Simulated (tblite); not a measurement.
Sr₂TaGaO₆: GFN1-xTB, run from Python

These are simulated results from tblite 0.8.0, not measurements. The cell began as a measured structure and was relaxed with r2SCAN in plane waves (unnamed code). All runs are without spin polarisation.

Space group I4/m (No. 87), tetragonal; conventional cell a = 5.561 Å, c = 7.927 Å, 12.26 Å³ an atom. Sr has 12 O at 2.64–2.95 Å; Ta has 6 O at 1.98 Å; Ga has 6 O at 1.98 Å; O has 1 Ta at 1.98 Å and 1 Ga at 1.98 Å and 4 Sr at 2.78 Å; O has 1 Ga at 1.98 Å and 1 Ta at 1.98 Å and 4 Sr at 2.64–2.95 Å.

tblite solves periodic systems at the zone centre alone, so the script builds a cluster of 2×2×1 conventional cells (80 atoms), which folds in a coarse mesh of k points.

run.py reads:

```python
import json
from ase import Atoms
from ase.build import make_supercell
from ase.units import Bohr, GPa, Hartree
from tblite.interface import Calculator

atoms = Atoms(['Sr', 'Sr', 'Ta', 'Ga', 'O', 'O', 'O', 'O', 'O', 'O'],
              cell=[[-2.78064664, 2.78064664, 3.96354779], [2.78064664, -2.78064664, 3.96354779], [2.78064664, 2.78064664, -3.96354779]],
              scaled_positions=[[0.75, 0.25, 0.5], [0.25, 0.75, 0.5], [0.5, 0.5, 0.0], [0.0, 0.0, 0.0], [0.250253225, 0.250253225, 0.0], [0.749746775, 0.749746775, 0.0], [0.22222501, 0.277707395, 0.499932405], [0.277707395, 0.77777499, 0.055482384], [0.77777499, 0.722292605, 0.500067595], [0.722292605, 0.22222501, 0.944517616]],
              pbc=True)
cluster = make_supercell(atoms, [[0, 2, 2], [2, 0, 2], [1, 1, 0]])
calc = Calculator('GFN1-xTB', cluster.numbers, cluster.positions / Bohr, lattice=cluster.cell[:] / Bohr, periodic=cluster.pbc)
calc.set('temperature', 0.02 / Hartree)
calc.set('max-iter', 150)
res = calc.singlepoint()
levels = res.get('orbital-energies') * Hartree
nv = round(res.get('orbital-occupations').sum() / 2)
cells = len(cluster) // len(atoms)
out = {'energy_per_cell': res.get('energy') * Hartree / cells, 'homo': levels[nv - 1], 'lumo': levels[nv],
       'stress': (-res.get('virial') * Hartree / cluster.get_volume() / GPa).tolist(), 'charges': res.get('charges')[:len(atoms)].tolist(), 'electrons': 2 * nv / cells}
json.dump(out, open('results.json', 'w'))
for key, value in out.items():
    print(key, value)
```

Command: `python run.py`. It took 12 s on 1 thread of Arm Neoverse V2 (shared host), peak memory 0.13 GiB.

The log:

```
------------------------------------------------------------
  cycle        total energy    energy error   density error
------------------------------------------------------------
      1      123.4772947021   1.2360919E+02   1.3127379E+00
      2      97241.58666619   9.7118109E+04   7.3076966E+00
      3      47980.97583412  -4.9260611E+04   5.4474031E+00
      4      36888.91167427  -1.1092064E+04   4.5329444E+00
      5      93905.41325214   5.7016502E+04   7.0789014E+00
      6      69009.47971079  -2.4895934E+04   6.1183440E+00
      7      69505.53729981   4.9605759E+02   6.1320416E+00
      8      64462.27989563  -5.0432574E+03   5.7615145E+00
      9      68077.26388380   3.6149840E+03   5.9878193E+00
     10      69433.12541043   1.3558615E+03   6.0600563E+00
     11      68866.36036214  -5.6676505E+02   6.0372399E+00
     12      67517.04830775  -1.3493121E+03   5.9867587E+00
     13      67926.99095230   4.0994264E+02   6.0334245E+00
     14      66938.66217155  -9.8832878E+02   6.0203007E+00
     15      69243.59640024   2.3049342E+03   6.1285683E+00
     16      70216.71891864   9.7312252E+02   6.1963244E+00
     17      70329.33922223   1.1262030E+02   6.2078673E+00
     18      70262.76015731  -6.6579065E+01   6.2027572E+00
     19      70020.64876046  -2.4211140E+02   6.1973920E+00
     20      69970.28009586  -5.0368665E+01   6.1959321E+00
     21      63780.79214093  -6.1894880E+03   5.8643804E+00
     22      61450.58021259  -2.3302119E+03   5.6574871E+00
     23      57600.48480641  -3.8500954E+03   5.5657260E+00
     24      59150.38443840   1.5498996E+03   5.7071473E+00
     25      42099.52580382  -1.7050859E+04   4.9045702E+00
     26      41906.75273466  -1.9277307E+02   4.8832147E+00
     27      22526.65940935  -1.9380093E+04   3.4992378E+00
     28      33959.76100181   1.1433102E+04   4.6474055E+00
     29      35643.79279404   1.6840318E+03   4.8162342E+00
     30      30568.13909810  -5.0756537E+03   4.4106627E+00
     31      26887.96921512  -3.6801699E+03   4.2917381E+00
     32      30136.34123800   3.2483720E+03   4.5626373E+00
     33      27981.30542887  -2.1550358E+03   4.4437401E+00
     34      22412.37669370  -5.5689287E+03   3.8072655E+00
     35      22151.43022960  -2.6094646E+02   3.7662533E+00
     36      18640.43722688  -3.5109930E+03   3.3660032E+00
     37      17462.59702382  -1.1778402E+03   3.2798031E+00
     38      6638.732596170  -1.0823864E+04   2.3228493E+00
     39      20957.36317435   1.4318631E+04   3.4376389E+00
     40      22070.65689019   1.1132937E+03   3.5032225E+00
     41      1444.956540536  -2.0625700E+04   2.7545362E+00
     42      8282.738646032   6.8377821E+03   3.0512607E+00
     43      11108.45036343   2.8257117E+03   3.2000217E+00
     44      7426.533754034  -3.6819166E+03   2.9877527E+00
     45      1304.034694642  -6.1224991E+03   2.3141548E+00
     46      604.8137656904  -6.9922093E+02   2.2088501E+00
     47      382.7110633986  -2.2210270E+02   2.1751954E+00
     48     -457.0971213773  -8.3980818E+02   2.0540827E+00
     49     -540.8720138058  -8.3774892E+01   2.0813985E+00
     50     -379.6198229639   1.6125219E+02   1.6046394E+00
[... 5 lines left out ...]
     56      797.5334947816  -1.1748963E+04   2.2110032E+00
     57     -109.6415483675  -9.0717504E+02   1.9617238E+00
     58      433.2239200784   5.4286547E+02   1.8034471E+00
     59     -530.4356062499  -9.6365953E+02   1.9227053E+00
     60     -482.6327532516   4.7802853E+01   1.8806094E+00
     61      12729.96130301   1.3212594E+04   2.9868758E+00
     62      19820.15110198   7.0901898E+03   3.2897348E+00
     63      18112.07666762  -1.7080744E+03   3.1685733E+00
     64      25932.54705847   7.8204704E+03   3.6807344E+00
     65      18583.66318166  -7.3488839E+03   3.1194912E+00
     66      18257.89691293  -3.2576627E+02   3.0973121E+00
     67      5193.432715479  -1.3064464E+04   1.9980935E+00
     68      5364.245850217   1.7081313E+02   2.0065142E+00
     69     -305.5206064495  -5.6697665E+03   9.4826227E-01
     70      12311.21051412   1.2616731E+04   2.9386166E+00
     71      11051.37901472  -1.2598315E+03   2.8066458E+00
     72     -96.68786571396  -1.1148067E+04   1.0506529E+00
     73      937.4067182296   1.0340946E+03   1.5026499E+00
     74      1833.844748040   8.9643803E+02   1.8208344E+00
     75      87.03570642640  -1.7468090E+03   7.8671018E-01
     76      771.8420241354   6.8480632E+02   2.1847320E+00
     77      3897.702488689   3.1258605E+03   2.2022493E+00
     78      19748.31593644   1.5850613E+04   3.1682951E+00
     79      15195.66174086  -4.5526542E+03   2.7068122E+00
     80      16120.79593973   9.2513420E+02   2.7734271E+00
     81      8638.598962323  -7.4821970E+03   2.0595428E+00
     82      16396.78421110   7.7581852E+03   2.7128325E+00
     83      28523.57694342   1.2126793E+04   3.6801719E+00
     84      26193.88811012  -2.3296888E+03   3.5457570E+00
     85      18149.27266133  -8.0446154E+03   2.9223451E+00
     86      13966.55802973  -4.1827146E+03   2.6666073E+00
     87      10290.81264646  -3.6757454E+03   2.2147215E+00
     88      10665.81710147   3.7500446E+02   2.2173400E+00
     89      9773.436010012  -8.9238109E+02   2.1312456E+00
     90      8901.793284754  -8.7164273E+02   2.0182034E+00
     91      4747.355504840  -4.1544378E+03   1.6193397E+00
     92      2337.413443765  -2.4099421E+03   1.3577217E+00
     93      339.3170650897  -1.9980964E+03   1.0706634E+00
     94      877.9506590985   5.3863359E+02   1.1920450E+00
     95      1120.145632464   2.4219497E+02   1.2307967E+00
     96      1249.030030451   1.2888440E+02   1.2473551E+00
     97      1640.621606303   3.9159158E+02   1.3001734E+00
     98      2414.329120802   7.7370751E+02   1.4050734E+00
     99      3705.161415951   1.2908323E+03   1.5655176E+00
    100      4500.955992659   7.9579458E+02   1.6591291E+00
    101      5027.581315477   5.2662532E+02   1.7199115E+00
    102      5466.896003265   4.3931469E+02   1.7687098E+00
    103      5464.761231855  -2.1347714E+00   1.7684393E+00
    104      5456.827267028  -7.9339648E+00   1.7676409E+00
    105      5891.228996400   4.3440173E+02   1.8134588E+00
    106      5976.788369720   8.5559373E+01   1.8215820E+00
    107      5980.914567529   4.1261978E+00   1.8221970E+00
    108      5382.704283500  -5.9821028E+02   1.7618217E+00
    109      4727.001349442  -6.5570293E+02   1.6920496E+00
    110      4361.575395140  -3.6542595E+02   1.6491686E+00
    111      3918.481411228  -4.4309398E+02   1.5963500E+00
    112      3504.413356876  -4.1406805E+02   1.5441238E+00
    113      3164.531459780  -3.3988190E+02   1.4995354E+00
    114      2960.501381354  -2.0403008E+02   1.4720339E+00
    115      2697.818629764  -2.6268275E+02   1.4353012E+00
    116      2368.562585361  -3.2925604E+02   1.3882050E+00
    117      2047.475380083  -3.2108721E+02   1.3392280E+00
    118      1895.869273044  -1.5160611E+02   1.3155850E+00
    119      1953.988214316   5.8118941E+01   1.3283804E+00
    120      1605.413270556  -3.4857494E+02   1.2863369E+00
    121      1588.629139285  -1.6784131E+01   1.2836056E+00
    122      1508.139515656  -8.0489624E+01   1.2797082E+00
    123      1368.798945009  -1.3934057E+02   1.2624734E+00
    124      1292.710466682  -7.6088478E+01   1.2517098E+00
    125      3015.008272160   1.7222978E+03   1.5063488E+00
    126      3733.424763829   7.1841649E+02   1.6062649E+00
    127      3730.748112257  -2.6766516E+00   1.6059858E+00
    128      4061.357850361   3.3060974E+02   1.6472311E+00
    129      4045.660305677  -1.5697545E+01   1.6453610E+00
    130      4821.849397441   7.7618909E+02   1.7364400E+00
    131      7273.122068645   2.4512727E+03   1.9913703E+00
    132      9284.155814695   2.0110337E+03   2.1723655E+00
    133      9570.420485526   2.8626467E+02   2.1879787E+00
    134      9300.868812853  -2.6955167E+02   2.1697837E+00
    135      9369.160513619   6.8291701E+01   2.1769706E+00
    136      9707.125391409   3.3796488E+02   2.2069714E+00
    137      10775.86252435   1.0687371E+03   2.2952765E+00
    138      10410.50591073  -3.6535661E+02   2.2636208E+00
    139      10124.83301321  -2.8567290E+02   2.2368295E+00
    140      10716.77731754   5.9194430E+02   2.2851060E+00
    141      10660.58320694  -5.6194111E+01   2.2770430E+00
    142      10726.45647004   6.5873263E+01   2.2822904E+00
    143      11094.39527177   3.6793880E+02   2.3134326E+00
    144      10739.33677359  -3.5505850E+02   2.2831958E+00
    145      10514.64052013  -2.2469625E+02   2.2647347E+00
    146      10523.66137120   9.0208511E+00   2.2655185E+00
    147      10328.78485158  -1.9487652E+02   2.2491748E+00
    148      10350.39671970   2.1611868E+01   2.2508920E+00
    149      9462.631472986  -8.8776525E+02   2.1710169E+00
    150      8642.102479361  -8.2052899E+02   2.0961360E+00
------------------------------------------------------------

 total:                                  11.799 sec
tblite.exceptions.TBLiteRuntimeError: SCF not converged in 150 cycles
```

The self-consistent cycle didn't converge within its limit, so this run gives no property of the crystal.

xTB was fitted mostly to molecules, and a small cluster samples few k points, so gaps, pressures and kinks along a curve can be far from a solid's.

No spin-orbit coupling is included; it can move band edges with weight on the heavy atoms by tenths of an eV.
